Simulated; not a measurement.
## Al2O3: how the energy converges with the cutoff

Al2O3, Cmc2_1, a = 9.671 Å, b = 5.504 Å, c = 4.925 Å. This isn't the usual stable structure of the compound. The program: PBEsol, PAW, cutoff varied, Γ-centred 6×6×6 mesh on 10 atoms, Gaussian smearing 0.02 eV; no spin polarisation. Single points at one geometry, the cutoff alone changed; ΔE is the energy at zero smearing over the run at 850 eV (runs within 0.3 meV/atom of it are left out). The runs up to 380 eV lie under the cutoff recommended for these PAW datasets.

```tsv
cutoff (eV)	ΔE (meV/atom)
150	?
200	4151.75
250	1174.01
300	288.66
350	58.21
380	20.06
420	4.16
460	1.06
520	0.72
600	0.40
```

Q: Assume ΔE falls exponentially with the cutoff, fit y = ln ΔE against x, the cutoff in eV, to the other rows, and predict the missing value.

A: y = 8.331, 7.068, 5.665, 4.064, 2.999, 1.426, 0.058, -0.329, -0.916. Means x = 386.7, y = 3.1518; Σ(Δx)² = 132200, ΣΔxΔy = -3369; the slope is their ratio. y = 13.00 − 0.02548 x, a factor of ten per 90 eV. At 150 eV this gives ΔE = 9681.77 meV/atom. The run gave 12216.52, a ratio of 0.79. Between neighbouring rows the decay runs from a factor of ten per 59 eV to one per 357 eV, so one exponential is only a rough guide.

Cost: 12 runs of about 8.4 core-minutes in all, on Arm Neoverse N1 (shared hosts).